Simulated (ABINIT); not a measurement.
# ZnS (F-43m) in ABINIT: a series of runs

The runs below take ZnS through equation of state, band structure, with LDA-VWN, revPBE, LDA-Teter, LDA-PZ.

Program: ABINIT 10.8.3 (patched build). These are calculated values, not measurements. Logs are shortened: lines on timing, memory, paths and dates and some standing lists are left out, and cuts for length are marked. The log counts tension as positive stress, the text compression.

**Experimental background.**

From “Electronic, vibrational, and thermodynamic properties of ZnS (zincblende and rocksalt structure)”, 2009, arxiv:0911.5022, for a bulk crystal of ZnS at 19 K: band gap 3.85 eV (direct).

The results are compared with them further down.

**1. Starting point**

Symmetry: F-43m, No. 216, cubic system. Conventional cell: a = 5.404 Å, b = 5.404 Å, c = 5.404 Å, α = 90.00°, β = 90.00°, γ = 90.00°. Around Zn (site symmetry -43m) lie 4 S at 2.34 Å. Around S (site symmetry -43m) lie 4 Zn at 2.34 Å.

**2. Equation of state, LDA-VWN**

Contents of run.abi:

```
ndtset 7
getwfk -1
scalecart1 3*0.9795861087
scalecart2 3*0.9864848297
scalecart3 3*0.9932883884
scalecart4 3*1.0000000000
scalecart5 3*1.0066227096
scalecart6 3*1.0131594038
scalecart7 3*1.0196128224

pp_dirpath "./"
pseudos "Zn.LDA_PW-JTH.xml, S.LDA_PW-JTH.xml"

acell 3*1.0 Angstrom
rprim
     0.0000000000     2.7020000000     2.7020000000
     2.7020000000     0.0000000000     2.7020000000
     2.7020000000     2.7020000000     0.0000000000
ntypat 2
znucl 30 16
natom 2
typat 1 2
xred
     0.7500000000     0.7500000000     0.7500000000
     0.0000000000     0.0000000000     0.0000000000

ecut 544.227725 eV
pawecutdg 40.0

kptopt 1
ngkpt 9 9 9
nshiftk 1
shiftk 0.0 0.0 0.0

ixc -1007

nband 13
occopt 3
tsmear 0.05 eV

nstep 100
tolvrs 1.0e-9

iomode 3
prtwf 1
prtden 0
prteig 0
prtebands 0
```

Potentials or basis: JTH PAW LDA v2.0.

Command:

```
$ abinit run.abi > log 2>&1
```

run.abo:

```text
.Version 10.8.3 of ABINIT
 DATASET    1 : space group F-4 3 m (#216); Bravais cF (face-center cubic)
================================================================================
 Values of the parameters that define the memory need for DATASET  1.
     intxc =       0    ionmov =       0      iscf =      17    lmnmax =      18
     lnmax =       6     mgfft =      30  mpssoang =       3    mqgrid =    3001
     natom =       2  nloc_mem =       2    nspden =       1   nspinor =       1
    nsppol =       1      nsym =      24    n1xccc =       1    ntypat =       2
    occopt =       3   xclevel =       1
       mpw =        1083          nfft =       27000          nkpt =          35
 PAW method is used; the additional fine FFT grid is defined by:
   mgfftf=        45    nfftf =     91125
================================================================================
================================================================================
[... 71 lines left out ...]
 DATASET    7 : space group F-4 3 m (#216); Bravais cF (face-center cubic)
================================================================================
 Values of the parameters that define the memory need for DATASET  7.
     intxc =       0    ionmov =       0      iscf =      17    lmnmax =      18
     lnmax =       6     mgfft =      30  mpssoang =       3    mqgrid =    3001
     natom =       2  nloc_mem =       2    nspden =       1   nspinor =       1
    nsppol =       1      nsym =      24    n1xccc =       1    ntypat =       2
    occopt =       3   xclevel =       1
       mpw =        1222          nfft =       27000          nkpt =          35
 PAW method is used; the additional fine FFT grid is defined by:
   mgfftf=        45    nfftf =     91125
================================================================================
================================================================================

--------------------------------------------------------------------------------
------------- Echo of variables that govern the present computation ------------
--------------------------------------------------------------------------------
 -outvars: echo values of preprocessed input variables --------
            acell      1.8897261259E+00  1.8897261259E+00  1.8897261259E+00 Bohr
              amu      6.53900000E+01  3.20660000E+01
             ecut      2.00000000E+01 Hartree
           getwfk          -1
              ixc       -1007
           jdtset        1    2    3    4    5    6    7
         kptrlatt        9    0    0      0    9    0      0    0    9
          kptrlen1     6.36625950E+01
          kptrlen2     6.41109379E+01
          kptrlen3     6.45530963E+01
          kptrlen4     6.49892791E+01
          kptrlen5     6.54196842E+01
          kptrlen6     6.58444992E+01
          kptrlen7     6.62639023E+01
            natom           2
            nband          13
           ndtset           7
            ngfft          30      30      30
          ngfftdg          45      45      45
             nkpt          35
            nstep         100
             nsym          24
           ntypat           2
           occopt           3
        pawecutdg      4.00000000E+01 Hartree
           prtden           0
        prtebands           0
           prteig           0
            rprim1     0.0000000000E+00  2.6468416657E+00  2.6468416657E+00
                       2.6468416657E+00  0.0000000000E+00  2.6468416657E+00
                       2.6468416657E+00  2.6468416657E+00  0.0000000000E+00
            rprim2     0.0000000000E+00  2.6654820098E+00  2.6654820098E+00
                       2.6654820098E+00  0.0000000000E+00  2.6654820098E+00
                       2.6654820098E+00  2.6654820098E+00  0.0000000000E+00
            rprim3     0.0000000000E+00  2.6838652255E+00  2.6838652255E+00
                       2.6838652255E+00  0.0000000000E+00  2.6838652255E+00
                       2.6838652255E+00  2.6838652255E+00  0.0000000000E+00
            rprim4     0.0000000000E+00  2.7020000000E+00  2.7020000000E+00
                       2.7020000000E+00  0.0000000000E+00  2.7020000000E+00
                       2.7020000000E+00  2.7020000000E+00  0.0000000000E+00
            rprim5     0.0000000000E+00  2.7198945613E+00  2.7198945613E+00
                       2.7198945613E+00  0.0000000000E+00  2.7198945613E+00
                       2.7198945613E+00  2.7198945613E+00  0.0000000000E+00
            rprim6     0.0000000000E+00  2.7375567091E+00  2.7375567091E+00
                       2.7375567091E+00  0.0000000000E+00  2.7375567091E+00
                       2.7375567091E+00  2.7375567091E+00  0.0000000000E+00
            rprim7     0.0000000000E+00  2.7549938461E+00  2.7549938461E+00
                       2.7549938461E+00  0.0000000000E+00  2.7549938461E+00
                       2.7549938461E+00  2.7549938461E+00  0.0000000000E+00
          spgroup         216
           tolvrs      1.00000000E-09
           tsmear      1.83746611E-03 Hartree
            typat      1  2
           useylm           1
           xangst1     3.9702624986E+00  3.9702624986E+00  3.9702624986E+00
                       0.0000000000E+00  0.0000000000E+00  0.0000000000E+00
           xangst2     3.9982230148E+00  3.9982230148E+00  3.9982230148E+00
                       0.0000000000E+00  0.0000000000E+00  0.0000000000E+00
           xangst3     4.0257978382E+00  4.0257978382E+00  4.0257978382E+00
                       0.0000000000E+00  0.0000000000E+00  0.0000000000E+00
           xangst4     4.0530000000E+00  4.0530000000E+00  4.0530000000E+00
                       0.0000000000E+00  0.0000000000E+00  0.0000000000E+00
           xangst5     4.0798418420E+00  4.0798418420E+00  4.0798418420E+00
                       0.0000000000E+00  0.0000000000E+00  0.0000000000E+00
           xangst6     4.1063350636E+00  4.1063350636E+00  4.1063350636E+00
                       0.0000000000E+00  0.0000000000E+00  0.0000000000E+00
           xangst7     4.1324907692E+00  4.1324907692E+00  4.1324907692E+00
                       0.0000000000E+00  0.0000000000E+00  0.0000000000E+00
            xcart1     7.5027087702E+00  7.5027087702E+00  7.5027087702E+00
                       0.0000000000E+00  0.0000000000E+00  0.0000000000E+00
            xcart2     7.5555464882E+00  7.5555464882E+00  7.5555464882E+00
                       0.0000000000E+00  0.0000000000E+00  0.0000000000E+00
            xcart3     7.6076553524E+00  7.6076553524E+00  7.6076553524E+00
                       0.0000000000E+00  0.0000000000E+00  0.0000000000E+00
            xcart4     7.6590599883E+00  7.6590599883E+00  7.6590599883E+00
                       0.0000000000E+00  0.0000000000E+00  0.0000000000E+00
            xcart5     7.7097837184E+00  7.7097837184E+00  7.7097837184E+00
                       0.0000000000E+00  0.0000000000E+00  0.0000000000E+00
            xcart6     7.7598486514E+00  7.7598486514E+00  7.7598486514E+00
                       0.0000000000E+00  0.0000000000E+00  0.0000000000E+00
            xcart7     7.8092757716E+00  7.8092757716E+00  7.8092757716E+00
                       0.0000000000E+00  0.0000000000E+00  0.0000000000E+00
             xred      7.5000000000E-01  7.5000000000E-01  7.5000000000E-01
                       0.0000000000E+00  0.0000000000E+00  0.0000000000E+00
            znucl       30.00000   16.00000

================================================================================

 chkinp: Checking input parameters for consistency, jdtset=   1.

 chkinp: Checking input parameters for consistency, jdtset=   2.
[... 36 lines left out ...]
 getcut: wavevector=  0.0000  0.0000  0.0000  ngfft=  45  45  45
         ecut(hartree)=     40.000   => boxcut(ratio)=   2.18482

--- Pseudopotential description ------------------------------------------------
- pspini: atom type   1  psp file is ./Zn.LDA_PW-JTH.xml
 Pseudopotential format is: paw10
 basis_size (lnmax)=  6 (lmn_size= 18), orbitals=   0   0   1   1   2   2
 Spheres core radius: rc_sph= 2.30769763
 Shapefunction is SIN type: shapef(r)=[sin(pi*r/rshp)/(pi*r/rshp)]**2
 Radius for shape functions =  1.80965103
 Compensation charge density is not taken into account in XC energy/potential

- pspini: atom type   2  psp file is ./S.LDA_PW-JTH.xml
 Pseudopotential format is: paw10
 basis_size (lnmax)=  4 (lmn_size=  8), orbitals=   0   0   1   1
 Spheres core radius: rc_sph= 1.90380259
 Shapefunction is SIN type: shapef(r)=[sin(pi*r/rshp)/(pi*r/rshp)]**2
 Radius for shape functions =  1.40128485
 Compensation charge density is not taken into account in XC energy/potential

   1.82931388E+02                                ecore*ucvol(ha*bohr**3)
--------------------------------------------------------------------------------

[... 1317 lines left out ...]
-Cartesian components of stress tensor (GPa)         [Pressure= -8.3990E+00 GPa]
- sigma(1 1)=  8.39899534E+00  sigma(3 2)=  0.00000000E+00
- sigma(2 2)=  8.39899534E+00  sigma(3 1)=  0.00000000E+00
- sigma(3 3)=  8.39899534E+00  sigma(2 1)=  0.00000000E+00

== END DATASET(S) ==============================================================
================================================================================

 -outvars: echo values of variables after computation  --------
            acell      1.8897261259E+00  1.8897261259E+00  1.8897261259E+00 Bohr
           etotal1    -7.4954480750E+01
           etotal2    -7.4954324912E+01
           etotal3    -7.4953868481E+01
           etotal4    -7.4953146282E+01
           etotal5    -7.4952183966E+01
           etotal6    -7.4951013261E+01
           etotal7    -7.4949653887E+01
            fcart1     2.1028695885E-31  2.1028695885E-31 -6.3086087655E-31
                      -2.1028695885E-31 -2.1028695885E-31  6.3086087655E-31
            fcart2    -0.0000000000E+00 -0.0000000000E+00 -0.0000000000E+00
                      -0.0000000000E+00 -0.0000000000E+00 -0.0000000000E+00
            fcart3    -0.0000000000E+00 -0.0000000000E+00 -0.0000000000E+00
                      -0.0000000000E+00 -0.0000000000E+00 -0.0000000000E+00
            fcart4    -8.8793718604E-48 -2.0599418373E-31  8.8793718604E-48
                       8.8793718604E-48  2.0599418373E-31 -8.8793718604E-48
            fcart5     2.0463891959E-31 -2.0463891959E-31  2.0463891959E-31
                      -2.0463891959E-31  2.0463891959E-31 -2.0463891959E-31
[... 38 lines left out ...]
                       0.0000000000E+00  0.0000000000E+00  0.0000000000E+00
           xangst1     3.9702624986E+00  3.9702624986E+00  3.9702624986E+00
                       0.0000000000E+00  0.0000000000E+00  0.0000000000E+00
           xangst2     3.9982230148E+00  3.9982230148E+00  3.9982230148E+00
                       0.0000000000E+00  0.0000000000E+00  0.0000000000E+00
           xangst3     4.0257978382E+00  4.0257978382E+00  4.0257978382E+00
                       0.0000000000E+00  0.0000000000E+00  0.0000000000E+00
           xangst4     4.0530000000E+00  4.0530000000E+00  4.0530000000E+00
                       0.0000000000E+00  0.0000000000E+00  0.0000000000E+00
           xangst5     4.0798418420E+00  4.0798418420E+00  4.0798418420E+00
                       0.0000000000E+00  0.0000000000E+00  0.0000000000E+00
           xangst6     4.1063350636E+00  4.1063350636E+00  4.1063350636E+00
                       0.0000000000E+00  0.0000000000E+00  0.0000000000E+00
           xangst7     4.1324907692E+00  4.1324907692E+00  4.1324907692E+00
                       0.0000000000E+00  0.0000000000E+00  0.0000000000E+00
             xred      7.5000000000E-01  7.5000000000E-01  7.5000000000E-01
                       0.0000000000E+00  0.0000000000E+00  0.0000000000E+00
 Calculation completed.
```

It took 2.1 min on 1 thread of Intel Xeon 6975P-C (Granite Rapids), shared host; peak memory 0.13 GiB.

What came out:

| Item | Value |
| --- | --- |
| Equilibrium volume | 18.55 Å³/atom (rough: see the caveat) |
| Bulk modulus | 88 GPa (rough) |

Energy against volume, from the lowest point:
```csv
volume (Å³/atom),energy (meV/atom)
18.543,0.00
18.938,2.12
19.332,8.33
19.727,18.16
20.121,31.25
20.516,47.18
20.910,65.67
```

Caveat: the cutoff is too short for stress, so the log's stress isn't used; pressures at fixed basis lie under the slope of the energies; the minimum lies near or beyond the end of the volumes run.

**3. Band structure, revPBE**

Contents of run.abi:

```
ndtset 2

pp_dirpath "./"
pseudos "Zn.GGA_PBE-JTH.xml, S.GGA_PBE-JTH.xml"

acell 7.2210310021 7.2210310021 7.2210310021
rprim
     0.0000000000     0.7071067812     0.7071067812
     0.7071067812     0.0000000000     0.7071067812
     0.7071067812     0.7071067812     0.0000000000
ntypat 2
znucl 30 16
natom 2
typat 1 2
xcart
     4.0530000000     4.0530000000     4.0530000000
     0.0000000000     0.0000000000     0.0000000000 Angstrom

ecut 20.0
pawecutdg 40.0

ixc 14

occopt 3
tsmear 0.00183747

nstep 100

iomode 3
prtwf 0
prteig 0
prtebands 0
prtden1 1

kptopt1 1
ngkpt1 9 9 9
nshiftk1 1
shiftk1 0.0 0.0 0.0
nband1 13
tolvrs1 1.0e-9

iscf2 -2
getden2 1
nband2 17
nbdbuf2 2
tolwfr2 1.0e-12
kptopt2 -9
ndivsm2 5
prteig2 1
kptbounds2
     0.0000000000     0.0000000000     0.0000000000
     0.5000000000     0.0000000000     0.5000000000
     0.5000000000     0.2500000000     0.7500000000
     0.3750000000     0.3750000000     0.7500000000
     0.0000000000     0.0000000000     0.0000000000
     0.5000000000     0.5000000000     0.5000000000
     0.6250000000     0.2500000000     0.6250000000
     0.5000000000     0.2500000000     0.7500000000
     0.5000000000     0.5000000000     0.5000000000
     0.3750000000     0.3750000000     0.7500000000
```

Potentials or basis: JTH PAW PBE v2.0.

Command:

```
$ abinit run.abi > log 2>&1
```

Run time: 47 s. Hardware: 1 thread of Intel Xeon 6975P-C (Granite Rapids), shared host; peak memory 0.12 GiB.

The run converged. Its results:

```yaml
Free_energy: -2030.4941 eV
Band_gap_on_the_k_mesh: 2.22 eV, direct
Valence_electrons_inside_the_program's_atomic_spheres: Zn 10.78; S 3.61
```

Levels at the corners of the path, in eV from the valence-band top:
| point | band 6 | band 7 | band 8 | band 9 | band 10 | band 11 | band 12 | band 13 |
| --- | --- | --- | --- | --- | --- | --- | --- | --- |
| Γ | -5.81 | 0.00 | 0.00 | 0.00 | 2.22 | 6.41 | 6.41 | 6.41 |
| X | -5.59 | -4.53 | -2.21 | -2.21 | 3.51 | 4.14 | 11.09 | 12.00 |
| W | -5.41 | -4.56 | -2.72 | -2.69 | 5.78 | 6.06 | 7.92 | 8.29 |
| K | -5.46 | -4.59 | -3.08 | -1.80 | 4.21 | 6.01 | 9.45 | 9.77 |
| Γ | -5.81 | 0.00 | 0.00 | 0.00 | 2.22 | 6.41 | 6.41 | 6.41 |
| L | -5.60 | -5.25 | -0.86 | -0.86 | 3.38 | 6.94 | 6.94 | 9.01 |
| U | -5.46 | -4.59 | -3.08 | -1.80 | 4.21 | 6.01 | 9.45 | 9.77 |
| W | -5.41 | -4.56 | -2.72 | -2.69 | 5.78 | 6.06 | 7.92 | 8.29 |
| L | -5.60 | -5.25 | -0.86 | -0.86 | 3.38 | 6.94 | 6.94 | 9.01 |
| K | -5.46 | -4.59 | -3.08 | -1.80 | 4.21 | 6.01 | 9.45 | 9.77 |

Caveat: the cutoff is too short for stress, so the log's stress isn't used; the PAW data sets were made with another functional, which shifts forces and pressure a little.

(Continued in part 2 of 2.)
